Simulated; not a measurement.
# ZrO2: what each run costs

Cell: 12 atoms, space group Pnma, a = 7.666 Å, b = 3.448 Å, c = 5.426 Å, α = 90.00°, β = 90.00°, γ = 90.00°.

All runs are DFT with the program on 1 thread of Intel Xeon 6975P-C (Granite Rapids) (x86_64; 16 cores open to the job, memory cap 3.0 GiB, no GPU), a shared host.

(1) Rank the runs by wall time, shortest first.
A. single point, PBE, gradients read without the response of the cores, 420 eV, 3×6×4 k-points, smearing 0.02 eV
B. single point, PBE with spin–orbit coupling, gradients read without the response of the cores, 420 eV, 3×6×4 k-points, smearing 0.02 eV
C. single point, r2SCAN, gradients read without the response of the cores, 500 eV, 3×6×4 k-points, smearing 0.02 eV

Results:

(1) A (7 s, 0.55 GiB), C (15 s, 0.81 GiB), B (64 s, 1.1 GiB).
